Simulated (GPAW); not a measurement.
# GaN (P6_3mc) in GPAW: settings compared

One crystal, GaN, is run at these levels: LDA, OLYP+D4, BLYP+D3, PBE+D3; tasks: single point, relaxation of cell and atoms.

Everything below comes from runs of GPAW 26.7.0. Logs are shortened: lines on timing, memory, paths and dates and some standing lists are left out, and cuts for length are marked. The log counts tension as positive stress, the text compression.

**Experimental background.**

From “Studying electronic properties in GaN without electrical contacts using γ-γ vs e−-γ Perturbed Angular Correlations”, 2019, pmc:6823545, for a bulk crystal of GaN: band gap 3.503 ± 0.005 eV (direct).

The results are compared with them further down.

**1. Starting point**

Symmetry: P6_3mc, No. 186, hexagonal system. The conventional cell has a = 3.180 Å, b = 3.180 Å, c = 5.166 Å, α = 90.00°, β = 90.00°, γ = 120.00°. Around Ga (site symmetry 3m) lie 4 N at 1.94 to 1.95 Å. N (site symmetry 3m) is surrounded by 4 Ga at 1.94 to 1.95 Å.

**2. Single point, LDA**

The input, run.py:

```python
from ase import Atoms
from ase.dft.bandgap import bandgap
from ase.io import write
from ase.units import GPa
from gpaw import GPAW, PW

atoms = Atoms(['Ga', 'Ga', 'N', 'N'],
              cell=[[3.18, 0.0, 0.0],
                    [-1.59, 2.753960784, 0.0],
                    [0.0, 0.0, 5.166]],
              scaled_positions=[[0.6666666667, 0.3333333333, 0.5],
                                [0.3333333333, 0.6666666667, 0.0],
                                [0.6666666667, 0.3333333333, 0.875],
                                [0.3333333333, 0.6666666667, 0.375]],
              pbc=True)

calc = GPAW(mode=PW(600),
            xc='LDA',
            kpts={'size': (8, 8, 4), 'gamma': True},
            occupations={'name': 'fermi-dirac', 'width': 0.01},
            nbands=18,
            convergence={'density': 1e-05, 'energy': 1e-05},
            maxiter=150,
            txt='gpaw.txt')
atoms.calc = calc
energy = atoms.get_potential_energy()
forces = atoms.get_forces()
stress = atoms.get_stress()
calc.write('gs.gpw')
write('result.traj', atoms)
print(f'Energy: {energy:.6f} eV')
print('Forces (eV/A):')
print(forces.round(4))
print('Stress (GPa):', (stress / GPa).round(3))
print('Fermi level:', round(calc.get_fermi_level(), 4), 'eV')
print(f'Gap: {bandgap(calc)[0]:.4f} eV, direct: {bandgap(calc, direct=True)[0]:.4f} eV')
```

Potentials or basis: the program's PAW data sets (release 1.2.1) made for this functional, pw.

Command:

```
$ OMP_NUM_THREADS=1 python run.py
```

gpaw.txt:

```text
__  _  _
 | _ |_)|_||  |
 |__||  | ||/\| - 26.7.0

Input parameters:
  mode=PW(ecut=600.0),
  convergence={'density': 1e-05, 'energy': 1e-05},
  kpts=MonkhorstPack(size=(8, 8, 4), gamma=True),
  maxiter=150,
  nbands=18,
  occupations=Occupations(name='fermi-dirac', width=0.01),
  xc=XC(name='LDA')

Diagonalizing LCAO Hamiltonian
Converting LCAO to pw mode

           N

           Ga
        N

        Ga

Atoms  # Å, Bohr magnetons
|   | symbol |         x |        y |        z |    initial magnetic moments |
|---|--------|-----------|----------|----------|-----------------------------|
| 0 |     Ga |  1.590000 | 0.917987 | 2.583000 | ( 0.0000,  0.0000,  0.0000) |
| 1 |     Ga | -0.000000 | 1.835974 | 0.000000 | ( 0.0000,  0.0000,  0.0000) |
| 2 |      N |  1.590000 | 0.917987 | 4.520250 | ( 0.0000,  0.0000,  0.0000) |
| 3 |      N | -0.000000 | 1.835974 | 1.937250 | ( 0.0000,  0.0000,  0.0000) |

Unit cell  # Å
| periodic |         x |        y |        z |  lengths |     angles |
|----------|-----------|----------|----------|----------|------------|
|      yes |  3.180000 | 0.000000 | 0.000000 | 3.180000 |  90.000000 |
|      yes | -1.590000 | 2.753961 | 0.000000 | 3.180000 |  90.000000 |
|      yes |  0.000000 | 0.000000 | 5.166000 | 5.166000 | 120.000000 |

Number of symmetries: 6
Symmetry operations  # r_c * U_cc + t_c -> r_c
|   | kind |            matrix            |
|---|------|------------------------------|
| 0 |  σ   |  1, 1, 0,  0,-1, 0,  0, 0, 1 |
| 1 |  E   |  1, 0, 0,  0, 1, 0,  0, 0, 1 |
| 2 |  C3  |  0, 1, 0, -1,-1, 0,  0, 0, 1 |
| 3 |  σ   |  0,-1, 0, -1, 0, 0,  0, 0, 1 |
| 4 |  σ   | -1, 0, 0,  1, 1, 0,  0, 0, 1 |
| 5 |  C3  | -1,-1, 0,  1, 0, 0,  0, 0, 1 |

BZ-sampling:
  Number of BZ points: 256
  Number of IBZ points: 35

  Monkhorst-Pack size: [8, 8, 4]
  Monkhorst-Pack shift: [0.0625, 0.0625, 0.125]

K-points  # in reciprocal-cell coordinates
|     |                                coordinates |     weight |
|-----|--------------------------------------------|------------|
|   0 | (  0.00000000,   0.00000000,   0.00000000) | 0.00390625 |
|   1 | (  0.00000000,   0.00000000,   0.25000000) | 0.00781250 |
|   2 | (  0.00000000,   0.00000000,   0.50000000) | 0.00390625 |
|   3 | (  0.12500000,   0.00000000,  -0.25000000) | 0.02343750 |
|   4 | (  0.12500000,   0.00000000,   0.00000000) | 0.02343750 |
|   5 | (  0.12500000,   0.00000000,   0.25000000) | 0.02343750 |
|   6 | (  0.12500000,   0.00000000,   0.50000000) | 0.02343750 |
|   7 | (  0.25000000,  -0.12500000,   0.00000000) | 0.02343750 |
|   8 | (  0.25000000,  -0.12500000,   0.25000000) | 0.04687500 |
|   9 | (  0.25000000,  -0.12500000,   0.50000000) | 0.02343750 |
| ... |                                            |            |
|  34 | (  0.50000000,   0.50000000,   0.50000000) | 0.01171875 |

Plane wave coefficients: 1532
Cutoff: 600.0 eV

Spin-components: 1 (collinear spins)
Bands:           18
Projectors:      20
Spin-degeneracy: 2
Datatype:        complex128

Density:
  Valence electrons: 16.0
  Components: 1
  Grid points: [18 18 30]
  Charge: 0.0  # |e|

Potential:
  Grid points: [18 18 30]

species:
  Ga:
    name:    Gallium
    Z:       31.0
    valence: 3
    core:    28
    charge:  0.0  # [|e|]
    compensation charges:
      type: gauss
      rc: 0.37  # [Å]
      lmax: 2
    cutoffs:
      filter: 2.06  # [Å]
      core: 4.17  # [Å]
    projectors
    | kind |    occ | energy [eV] | rcut [Å] |
    |------|--------|-------------|----------|
    |   4s |  2.000 |      -9.167 |    1.164 |
    |   4p |  1.000 |      -2.734 |    1.164 |
    |    s |        |      18.045 |    1.164 |
    |    p |        |      24.478 |    1.164 |
    |    d |        |       0.000 |    1.164 |

    Using partial waves for Ga as LCAO basis

  N:
    name:    Nitrogen
    Z:       7.0
    valence: 5
    core:    2
    charge:  0.0  # [|e|]
    compensation charges:
      type: gauss
      rc: 0.18  # [Å]
      lmax: 2
    cutoffs:
      filter: 1.11  # [Å]
      core: 0.96  # [Å]
    projectors
    | kind |    occ | energy [eV] | rcut [Å] |
    |------|--------|-------------|----------|
    |   2s |  2.000 |     -18.420 |    0.603 |
    |   2p |  3.000 |      -7.237 |    0.529 |
    |    s |        |       8.791 |    0.603 |
    |    p |        |      19.974 |    0.529 |
    |    d |        |       0.000 |    0.577 |

    Using partial waves for N as LCAO basis

Reference energy: -108557.861093  # eV

eigensolver:
  PPCG
  Converge bands: occupied
  niter=2

density mixing:
  MSR1-Mixer
  Pratt-step length: 0.05
  Maximum mixing coefficient: 0.75
  Old densities: 10
  SVD Regularization: 0.005
  Good broyden scale: 1.0
  Trust region scale: 1.0
  Backstep threshold: 4.0
  History deletion threshold: 6.0
  Fourier metric: weight=20.0, sigma=0.015

occupation numbers:
  Fermi-Dirac:
    width: 0.0100  # eV

poisson solver:
  ecut: 4800.0  # eV

xc functional:
  name: None

convergence criteria:
- Maximum integral of absolute [dens]ity change: 1e-05 electrons / valence electron
- Maximum [total energy] change in last 3 cyles: 1e-05 eV / valence electron
- Maximum integral of absolute [eigenst]ate change: 4e-08 eV^2 / valence electron
maximum number of iterations: 150

SCF iterations
|iter     | |      energy | eigst |  dens |
|---------|-|-------------|-------|-------|
|iter:   1| |  -30.938980 | -0.30 |       |
|iter:   2| |  -30.014329 | -1.89 | -0.58 |
|iter:   3| |  -27.469815 | -0.58 | -0.63 |
|iter:   4| |  -27.441017 | -2.93 | -1.31 |
|iter:   5| |  -27.431344 | -3.42 | -1.59 |
|iter:   6| |  -27.431325 | -5.53 | -2.85 |
|iter:   7| |  -27.431330c| -6.41 | -3.24 |
|iter:   8| |  -27.431330c| -7.65c| -4.23 |
|iter:   9| |  -27.431330c| -7.70c| -4.63 |
|iter:  10| |  -27.431330c| -8.33c| -5.10c|

Converged in 10 steps
Energy contributions relative to reference atoms: (reference = -108557.861093)

Energy contributions:
  Kinetic:          68.021002
  Coulomb:         -59.448122
  Zero:              0.108171
  External:          0.000000
  Xc:              -36.112380
  Entropy:          -0.000000
  Spinorbit:         0.000000
  ----------------------------
  Free energy:     -27.431330
  Extrapolated:    -27.431330

dipole moment: (-0.000024, -0.000040, -11.624108)  # |e|*Ang

Fermi level: 6.392
Eigenvalues  # (at kpt = [0.000, 0.000, 0.000])
| band index |      eig [eV] | occ [0-2] |
|------------|---------------|-----------|
|          0 |        -9.701 |     2.000 |
|          1 |        -7.238 |     2.000 |
|          2 |        -0.984 |     2.000 |
|          3 |         5.127 |     2.000 |
|          4 |         5.127 |     2.000 |
|          5 |         6.133 |     2.000 |
|          6 |         6.206 |     2.000 |
|          7 |         6.206 |     2.000 |
|          8 |         8.288 |     0.000 |
|          9 |        10.506 |     0.000 |
|         10 |        15.432 |     0.000 |
|         11 |        16.021 |     0.000 |
|         12 |        16.021 |     0.000 |
|         13 |        16.953 |     0.000 |
|         14 |        17.888 |     0.000 |
|         15 |        17.888 |     0.000 |
|        ... |               |           |
|         17 |        21.436 |     0.000 |

Gap: 2.082 eV
Transition (v -> c):
  (s=0, k=0, n=7, [0.00, 0.00, 0.00]) -> (s=0, k=0, n=8, [0.00, 0.00, 0.00])
No difference between direct/indirect transitions

Forces  # eV/Ang
|        x |       y |        z |
|----------|---------|----------|
| -0.00000 | 0.00000 | -0.16924 |  # Ga   0
|  0.00000 | 0.00000 | -0.16921 |  # Ga   1
| -0.00000 | 0.00000 |  0.16610 |  # N    2
|  0.00000 | 0.00000 |  0.16598 |  # N    3

Stress tensor  # eV/Ang^3
|        x |        y |        z |
|----------|----------|----------|
| 0.021249 | 0.000000 | 0.000000 |
| 0.000000 | 0.021249 | 0.000000 |
| 0.000000 | 0.000000 | 0.007323 |

# Writing to gs.gpw (mode='')
```

Run time: 9.5 s. Hardware: 1 thread of Intel Xeon 6975P-C (Granite Rapids), shared host; peak memory 0.16 GiB.

What came out:

| Property | Result |
| --- | --- |
| Free energy | -27.4313 eV |
| Pressure | -2.7 GPa |
| Largest force | 0.169 eV/Å |
| Band gap on the k mesh | 2.08 eV, direct |

Forces in eV/Å, atoms in the order of the input:
```
Ga   0.000  0.000 -0.169
Ga   0.000  0.000 -0.169
N    0.000  0.000  0.166
N    0.000  0.000  0.166
```

Caveat: the cutoff is short for stress and forces, so pressures can be off by a GPa or more; the data sets keep Ga 3d, Li 1s and Be 1s frozen, and some such compounds lay over 1.5 % in volume off other programs.

**3. Relaxation of cell and atoms, OLYP+D4**

The input, run.py:

```python
from ase.calculators.mixing import SumCalculator
from ase.filters import FrechetCellFilter
from ase.io import read, write
from ase.optimize import FIRE
from dftd4.ase import DFTD4
from gpaw import GPAW, PW, setup_paths

setup_paths.insert(0, '.')

atoms = read('GaN.cif')

calc = GPAW(mode=PW(800),
            xc='GGA_X_OPTX+GGA_C_LYP',
            kpts={'size': (7, 7, 4), 'gamma': True},
            occupations={'name': 'fermi-dirac', 'width': 0.05},
            nbands=18,
            convergence={'density': 1e-05, 'energy': 1e-05},
            maxiter=150,
            txt='gpaw.txt')
atoms.calc = SumCalculator([calc, DFTD4(method='olyp')])
opt = FIRE(FrechetCellFilter(atoms), trajectory='relax.traj', logfile='-')
done = opt.run(fmax=0.02, steps=60)
calc.write('gs.gpw')
write('result.traj', atoms)
print('Converged:', done)
print('Cell:', atoms.cell.cellpar().round(4))
print('Volume:', round(atoms.get_volume(), 4))
print(atoms.get_scaled_positions().round(5))
```

The input, GaN.cif:

```cif
data_GaN
_cell_length_a 3.18000000
_cell_length_b 3.18000000
_cell_length_c 5.16600000
_cell_angle_alpha 90.00000000
_cell_angle_beta 90.00000000
_cell_angle_gamma 120.00000000
_space_group_name_H-M_alt 'P1'
_space_group_name_Hall 'P 1'
_space_group_IT_number 1
loop_
_space_group_symop_operation_xyz
'x,y,z'
loop_
_atom_site_label
_atom_site_type_symbol
_atom_site_symmetry_multiplicity
_atom_site_Wyckoff_symbol
_atom_site_fract_x
_atom_site_fract_y
_atom_site_fract_z
_atom_site_occupancy
Ga1 Ga 1 a 0.6666666667 0.3333333333 0.5000000000 1
Ga2 Ga 1 a 0.3333333333 0.6666666667 0.0000000000 1
N1 N 1 a 0.6666666667 0.3333333333 0.8750000000 1
N2 N 1 a 0.3333333333 0.6666666667 0.3750000000 1
```

Potentials or basis: PAW data sets generated in the run's folder for this functional, pw.

Command:

```
$ gpaw-setup -f GGA_X_OPTX+GGA_C_LYP Ga N
$ OMP_NUM_THREADS=1 python run.py
```

gpaw.txt:

```text
__  _  _
 | _ |_)|_||  |
 |__||  | ||/\| - 26.7.0

Input parameters:
  mode=PW(ecut=800.0),
  convergence={'density': 1e-05, 'energy': 1e-05},
  kpts=MonkhorstPack(size=(7, 7, 4), gamma=True),
  maxiter=150,
  nbands=18,
  occupations=Occupations(name='fermi-dirac', width=0.05),
  xc=XC(name='GGA_X_OPTX+GGA_C_LYP')

Diagonalizing LCAO Hamiltonian
Converting LCAO to pw mode

           N

           Ga
        N

        Ga

Atoms  # Å, Bohr magnetons
|   | symbol |         x |        y |        z |    initial magnetic moments |
|---|--------|-----------|----------|----------|-----------------------------|
| 0 |     Ga |  1.590000 | 0.917987 | 2.583000 | ( 0.0000,  0.0000,  0.0000) |
| 1 |     Ga | -0.000000 | 1.835974 | 0.000000 | ( 0.0000,  0.0000,  0.0000) |
| 2 |      N |  1.590000 | 0.917987 | 4.520250 | ( 0.0000,  0.0000,  0.0000) |
| 3 |      N | -0.000000 | 1.835974 | 1.937250 | ( 0.0000,  0.0000,  0.0000) |

Unit cell  # Å
| periodic |         x |        y |        z |  lengths |     angles |
|----------|-----------|----------|----------|----------|------------|
|      yes |  3.180000 | 0.000000 | 0.000000 | 3.180000 |  90.000000 |
|      yes | -1.590000 | 2.753961 | 0.000000 | 3.180000 |  90.000000 |
|      yes |  0.000000 | 0.000000 | 5.166000 | 5.166000 | 120.000000 |

Number of symmetries: 6
Symmetry operations  # r_c * U_cc + t_c -> r_c
|   | kind |            matrix            |
|---|------|------------------------------|
| 0 |  σ   |  1, 1, 0,  0,-1, 0,  0, 0, 1 |
| 1 |  E   |  1, 0, 0,  0, 1, 0,  0, 0, 1 |
| 2 |  C3  |  0, 1, 0, -1,-1, 0,  0, 0, 1 |
| 3 |  σ   |  0,-1, 0, -1, 0, 0,  0, 0, 1 |
| 4 |  σ   | -1, 0, 0,  1, 1, 0,  0, 0, 1 |
| 5 |  C3  | -1,-1, 0,  1, 0, 0,  0, 0, 1 |

BZ-sampling:
  Number of BZ points: 196
  Number of IBZ points: 28

  Monkhorst-Pack size: [7, 7, 4]
  Monkhorst-Pack shift: [0.0, 0.0, 0.125]
[... 179 lines left out ...]
Stress tensor  # eV/Ang^3
|         x |         y |         z |
|-----------|-----------|-----------|
| -0.095629 |  0.000000 |  0.000000 |
|  0.000000 | -0.095629 |  0.000000 |
|  0.000000 |  0.000000 | -0.106669 |

Forces  # eV/Ang
|        x |       y |        z |
|----------|---------|----------|
| -0.00000 | 0.00000 | -0.19480 |  # Ga   0
| -0.00000 | 0.00000 | -0.19467 |  # Ga   1
| -0.00000 | 0.00000 |  0.19491 |  # N    2
|  0.00000 | 0.00000 |  0.19386 |  # N    3

Diagonalizing LCAO Hamiltonian
Converting LCAO to pw mode

           N

           Ga
        N

        Ga

Atoms  # Å, Bohr magnetons
|   | symbol |         x |        y |         z |    initial magnetic moments |
|---|--------|-----------|----------|-----------|-----------------------------|
| 0 |     Ga |  1.589552 | 0.917728 |  2.581479 | ( 0.0000,  0.0000,  0.0000) |
| 1 |     Ga | -0.000000 | 1.835456 | -0.001761 | ( 0.0000,  0.0000,  0.0000) |
| 2 |      N |  1.589552 | 0.917728 |  4.522435 | ( 0.0000,  0.0000,  0.0000) |
| 3 |      N | -0.000000 | 1.835456 |  1.939183 | ( 0.0000,  0.0000,  0.0000) |
[... 371 lines left out ...]
SCF iterations
|iter     | |      energy | eigst |  dens |
|---------|-|-------------|-------|-------|
|iter:   1| |  -21.877206 | -2.13 |       |
|iter:   2| |  -21.876730 | -4.56 | -2.21 |
|iter:   3| |  -21.874284 | -3.73 | -2.25 |
|iter:   4| |  -21.874333 | -4.94 | -2.96 |
|iter:   5| |  -21.874351c| -6.67 | -3.64 |
|iter:   6| |  -21.874352c| -7.53c| -4.18 |
|iter:   7| |  -21.874352c| -8.01c| -4.97 |
|iter:   8| |  -21.874352c| -8.38c| -5.40c|

Converged in 8 steps
Energy contributions relative to reference atoms: (reference = -108780.894165)

Energy contributions:
  Kinetic:          70.588024
  Coulomb:         -61.037528
  Zero:              0.281241
  External:          0.000000
  Xc:              -31.706090
  Entropy:          -0.000000
  Spinorbit:         0.000000
  ----------------------------
  Free energy:     -21.874352
  Extrapolated:    -21.874352
[... 202 lines left out ...]
SCF iterations
|iter     | |      energy | eigst |  dens |
|---------|-|-------------|-------|-------|
|iter:   1| |  -21.869829 | -2.16 |       |
|iter:   2| |  -21.869387 | -4.58 | -2.22 |
|iter:   3| |  -21.867162 | -3.76 | -2.26 |
|iter:   4| |  -21.867215 | -4.97 | -2.96 |
|iter:   5| |  -21.867232c| -6.64 | -3.64 |
|iter:   6| |  -21.867234c| -7.37 | -4.04 |
|iter:   7| |  -21.867234c| -8.00c| -4.99 |
|iter:   8| |  -21.867234c| -8.34c| -5.40c|

Converged in 8 steps
Energy contributions relative to reference atoms: (reference = -108780.894165)

Energy contributions:
  Kinetic:          71.086881
  Coulomb:         -61.453529
  Zero:              0.281528
  External:          0.000000
  Xc:              -31.782114
  Entropy:          -0.000000
  Spinorbit:         0.000000
  ----------------------------
  Free energy:     -21.867234
  Extrapolated:    -21.867234
[... 1173 lines left out ...]
Forces  # eV/Ang
|        x |        y |        z |
|----------|----------|----------|
| -0.00001 |  0.00000 | -0.02189 |  # Ga   0
|  0.00001 | -0.00000 | -0.02189 |  # Ga   1
|  0.00000 | -0.00000 |  0.02152 |  # N    2
| -0.00000 |  0.00000 |  0.02163 |  # N    3

# Writing to gs.gpw (mode='')
```

stdout:

```text
Step          Energy          fmax
FIRE:    0      -25.903904        0.176286
FIRE:    1      -25.905106        0.112199
FIRE:    2      -25.905941        0.043161
FIRE:    3      -25.905401        0.085350
FIRE:    4      -25.905473        0.077905
FIRE:    5      -25.905587        0.063756
FIRE:    6      -25.905731        0.049642
FIRE:    7      -25.905839        0.032545
FIRE:    8      -25.905795        0.013840
Converged: True
Cell: [  3.1755   3.1755   5.1631  90.      90.     120.    ]
Volume: 45.0889
[[0.66667 0.33333 0.49906]
 [0.33333 0.66667 0.99906]
 [0.66667 0.33333 0.87594]
 [0.33333 0.66667 0.37593]]
```

It took 3.7 min on 1 thread of Intel Xeon Platinum 8488C (Sapphire Rapids), shared host; peak memory 0.38 GiB.

Results:

| Item | Value |
| --- | --- |
| Free energy | -25.9058 eV |
| Relaxed volume | 11.27 Å³/atom |
| Relaxed cell | a = 3.176 Å, b = 3.176 Å, c = 5.163 Å, α = 90.00°, β = 90.00°, γ = 120.00° |
| Space group after relaxing (to 0.05 Å) | P6_3mc (No. 186) |
| Energy gained by relaxing | 0.5 meV/atom |
| Ionic steps | 9 |
| Pressure after relaxing | -0.2 GPa |
| Largest force after relaxing | 0.006 eV/Å |
| Band gap on the k mesh | 2.29 eV, direct |
| Dispersion energy per atom | -1.010 eV |

Forces in eV/Å, atoms in the order of the input:
```
Ga   0.000  0.000 -0.006
Ga   0.000  0.000 -0.006
N    0.000  0.000  0.005
N    0.000  0.000  0.005
```

The path:
| step | energy change (eV) | largest force (eV/Å) | pressure (GPa) | volume (Å³) |
| --- | --- | --- | --- | --- |
| 1 | 0.0000 | 0.1763 | -0.89 | 45.24 |
| 2 | -0.0012 | 0.1122 | -0.80 | 45.22 |
| 3 | -0.0020 | 0.0103 | -0.61 | 45.18 |
| 4 | -0.0015 | 0.0853 | -0.30 | 45.12 |
| 5 | -0.0016 | 0.0779 | -0.29 | 45.11 |
| 6 | -0.0017 | 0.0638 | -0.28 | 45.11 |
| 7 | -0.0018 | 0.0440 | -0.26 | 45.11 |
| 8 | -0.0019 | 0.0202 | -0.23 | 45.10 |
| 9 | -0.0019 | 0.0057 | -0.18 | 45.09 |

Final structure:
```
CELL_PARAMETERS angstrom
3.17550 0.00000 0.00000
-1.58775 2.75007 0.00000
0.00000 0.00000 5.16314
ATOMIC_POSITIONS crystal
Ga 0.66667 0.33333 0.49906
Ga 0.33333 0.66667 0.99906
N 0.66667 0.33333 0.87594
N 0.33333 0.66667 0.37593
```

Caveat: the data sets keep Ga 3d, Li 1s and Be 1s frozen, and some such compounds lay over 1.5 % in volume off other programs; the real-space grid changes only in steps as the cell moves.

(Part 1 of 2 ends here.)
